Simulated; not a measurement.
# Sensitivity of the gradients in ZrO2 to the input

This input was run with an electronic-structure code:

```yaml
crystal:
  lattice:
    - [5.12418, 0.0, 0.0]
    - [0.0, 5.20803, 0.0]
    - [-0.8308033658, 0.0, 5.2171941839]
  atoms:
    - { symbol: Zr, position: [0.2759, 0.0378, 0.2102] }
    - { symbol: Zr, position: [0.7241, 0.5378, 0.2898] }
    - { symbol: Zr, position: [0.7241, 0.9622, 0.7898] }
    - { symbol: Zr, position: [0.2759, 0.4622, 0.7102] }
    - { symbol: O, position: [0.0727, 0.34, 0.3382] }
    - { symbol: O, position: [0.9273, 0.84, 0.1618] }
    - { symbol: O, position: [0.9273, 0.66, 0.6618] }
    - { symbol: O, position: [0.0727, 0.16, 0.8382] }
    - { symbol: O, position: [0.4486, 0.7587, 0.4823] }
    - { symbol: O, position: [0.5514, 0.2587, 0.0177] }
    - { symbol: O, position: [0.5514, 0.2413, 0.5177] }
    - { symbol: O, position: [0.4486, 0.7413, 0.9823] }
kpoints:
  mp_grid: { grid: [4, 4, 4] }
scf:
  occupations: { method: fermi_dirac, width: 0.02 }
  eigensolver: { kind: davidson }
hamiltonian:
  xc: pbe
  pseudopotentials: { kind: paw, frozen_core: stored }
  hubbard: { sites: [{ species: Zr, l: d, u_eff: 2.0 }], double_counting: amf }
output:
  forces: true
  stress: true
  populations: true
  efg: { quadrupole_moments_barn: { Zr: -0.176, O: -0.02558 } }
  write_density: true
  write_potential: true
  elf: true
  volumetric_format: npy
total_charge: -1
basis:
  precision: f64
```

It converged. Of its output the block on the nuclei alone is shown, without the SCF iterations, energies, forces and stress (one atom of each set):

```
--- PAW observables at the nuclei: V_zz in 10²¹ V/m², potentials from the cell's mean, atoms counted from 1 ---
  atom   1  Zr V_zz =    +6.318058   η = 0.2934   by run symmetry: allowed   C_q = -26.8875 MHz
            electrostatic potential = -5926.237085 V   contact ρ = none
  atom   5  O  V_zz =    +1.040877   η = 0.7811   by run symmetry: allowed   C_q = -0.6438 MHz
            electrostatic potential = -628.066516 V   contact ρ = none
  atom   9  O  V_zz =    +0.945092   η = 0.5399   by run symmetry: allowed   C_q = -0.5846 MHz
            electrostatic potential = -627.683402 V   contact ρ = none
```

Q: Can these gradients be trusted, and how do they compare with a run on standard settings?

A: Only as results of these settings. Against the standard input the change is `total_charge`: not typed → -1; `hamiltonian.hubbard`: not typed → {sites: [{species: Zr, l: d, u_eff: 2.0}], double_counting: amf}; `scf.eigensolver.kind`: not typed → davidson; `basis.precision`: not typed → f64. A site carries the number of its first atom; V_zz in 10²¹ V/m².

```tsv
site	V_zz standard	η standard	V_zz here	η here
Zr	6.26	0.13	6.32	0.29
O5	1.16	0.64	1.04	0.78
O9	1.10	0.77	0.95	0.54
```

The largest change of V_zz is on O9, from 1.10 to 0.95. The whole tensor moves most on Zr, by 1.49 along its most changed direction. In per cent, |V_zz| changes by +1 on Zr (all sites that start above 2). Where |V_zz| stays above 0.1, η moves most on O9, from 0.77 to 0.54. The changed cell holds a charge of -1 on a uniform background, so it isn't the neutral crystal. It has an odd number of electrons and no spin polarisation, so the extra carrier is shared by both spins and spread out, where a real one carries spin and can localise. At these positions the changed run has forces up to 0.6 eV/Å, so its atoms aren't at their own equilibrium. The gap no longer holds the Fermi energy in the changed run, so its gradients also hang on the k-mesh and the smearing. SCF iterations: 7 and 11. New warnings: filled band counts differ across k points.

On the reference run: At this cell the PBE pressure is 7 GPa, so with PBE the cell would grow if it were relaxed. Without spin–orbit coupling (the program notes it for Zr) the gradients can shift by some per cent, and by up to a factor of two, as the program warns.

Run times: of two timed runs behind this (inputs of 12 atoms), the shorter needed 18 s of wall time and the longer 39 s, on one thread of Intel Xeon Platinum 8259CL (Skylake/Cascade Lake). Launch command: `dft run input.yaml --threads 1 --pin off --max-ram 3072MiB --backend cpu --events-out ev --progress --plain --runs-dir out`. The hosts were shared, so the times are rough. The program was a development build.
